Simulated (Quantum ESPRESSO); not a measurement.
CSO under changes of volume

One of the cells (25.353 Å³/atom); the others are scaled copies at fixed shape and fractional positions:

```
S O C
1.0
     3.29399    1.90179    2.02352
    -3.29399    1.90179    2.02352
     0.00000   -3.80357    2.02352
S O C
1 1 1
Cartesian
  0.0000 0.0000 3.2842
  0.0000 0.0000 6.0189
  0.0000 0.0000 4.8425
```

The cell comes from a database or a generator and needn't be the stable form of this composition.

| Item | Value |
| --- | --- |
| Program | Quantum ESPRESSO 7.5 |
| Functional | PBE |
| Potentials or basis | SSSP 1.3 efficiency PBE |
| Cutoff | 748 eV |
| Density cutoff | 5987 eV |
| k mesh | 7 × 7 × 7 |
| Occupations | fermi-dirac, width 0.05 eV |
| Spin | no spin polarisation |

| volume (Å³/atom) | energy over the lowest point (meV/atom) | pressure (GPa) | gap on the mesh (eV) | largest force (eV/Å) |
| --- | --- | --- | --- | --- |
| 23.831 | 22.02 | 4.6 | 5.07 | 2.126 |
| 24.338 | 9.90 | 2.9 | 5.02 | 1.427 |
| 24.845 | 2.72 | 1.5 | 4.97 | 0.827 |
| 25.353 | 0.00 | 0.1 | 4.92 | 0.710 |
| 25.860 | 1.34 | -1.1 | 4.87 | 1.188 |
| 26.367 | 6.37 | -2.2 | 4.82 | 1.884 |
| 26.874 | ? | ? | ? | ? |

Q: What does the run at 26.874 Å³/atom give?

A: Energy over the lowest point 14.72 meV/atom; pressure -3.2 GPa; gap on the mesh 4.77 eV; largest force 2.535 eV/Å.

Worked out: A Birch-Murnaghan fit of order 3 (a polynomial in V^(-2/3)) to the other rows has its minimum at 25.43 Å³/atom with B0 = V·E''(V) = 63 GPa and B' = 3.9 at fixed shape and positions, which overstates the stiffness. It gives 14.74 meV/atom at 26.874 Å³/atom, against the run's 14.72, and -dE/dV = -3.1 GPa, against -3.2. A straight line through the other rows of the gap, of slope -2.47 eV per unit of ln V, extrapolates to 4.77 eV, against the run's 4.77.

Energies are extrapolated to zero smearing.

Caveats: an odd mesh through Γ misses points on the zone boundary, where band edges often lie; forces of over 1 eV/Å show positions far from the minimum, so gaps and moduli don't describe the material at rest (some runs).

Run times: 7 timed runs behind this (PBE single point; inputs of 3 atoms) took 32 to 37 s of wall time each (median 34 s), on one thread of Intel Xeon Platinum 8488C (Sapphire Rapids). Launch command: `OMP_NUM_THREADS=1 pw.x -in pw.in > pw.out`. The hosts were shared with other jobs.
